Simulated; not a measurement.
The system is EuMg2Sb2.

```
Eu Sb Mg
1.0
     4.69500    0.00000    0.00000
    -2.34750    4.06599    0.00000
     0.00000    0.00000    7.72400
Eu Sb Mg
1 2 2
Direct
  0.00000 0.00000 0.00000
  0.33333 0.66667 0.25290
  0.66667 0.33333 0.74710
  0.66667 0.33333 0.36920
  0.33333 0.66667 0.63080
```

* Program: an electronic-structure code
* Task: relaxation of cell and atoms
* Functional: PBE
* Dispersion: D4
* Potentials or basis: built-in PAW
* Cutoff: 420 eV (not typed: the program's choice for these potentials)
* k mesh: 7 × 7 × 4
* Occupations: fermi-dirac, width 0.05 eV
* Spin: collinear spin, ferromagnetic start
* Starting moments: [7.0, 0.0, 0.0, 0.0, 0.0] μB

At the start: volume 29.49 Å³/atom.

**Question.** How do energy, volume and symmetry change on relaxing?

**Answer.** It ends after 5 steps and the volume is 28.45 Å³/atom (-3.5 %); space group P-3m1 (No. 164, to 0.05 Å); moment 7.00 μB per cell.

Step by step:
```
step  energy change (eV)  largest force (eV/Å)  volume (Å³)
   1              0.0000                0.1213       147.45
   2             -0.0285                0.0939       141.72
   3             -0.0306                0.0534       141.91
   4             -0.0310                0.0008       142.23
   5             -0.0299                0.0007       142.23
```

Final structure:
```xyz
5
Lattice="4.6692 0.0000 0.0000 -2.3346 4.0436 0.0000 0.0000 0.0000 7.5331" Properties=species:S:1:pos:R:3 pbc="T T T"
Eu    0.0000    0.0000    0.0000
Sb    0.0000    2.6958    1.8659
Sb    2.3346    1.3479    5.6672
Mg    2.3346    1.3479    2.7732
Mg    0.0000    2.6958    4.7599
```

Caveat: the plane-wave basis is chosen anew once the cell has moved, so the energies of steps on either side of that aren't comparable; a cell with one magnetic atom can't hold antiferromagnetic order, which such compounds often take; without U or exact exchange the f levels are misplaced, which can close gaps and shift moments and volumes; pairwise dispersion overbinds metals, which lowers pressure and volume.

Time and hardware: the PBE+D4 cell relaxation behind this (5 atoms in its input) took 40 s (wall time) on 2 threads of Intel Xeon 6975P-C (Granite Rapids), with a peak memory of 0.67 GiB. The command was `dft run input.yaml --threads 2 --pin off --max-ram 5632MiB --backend cpu --events-out ev --progress --plain --runs-dir out`. The host was shared, so the time is rough. The program was a development build.
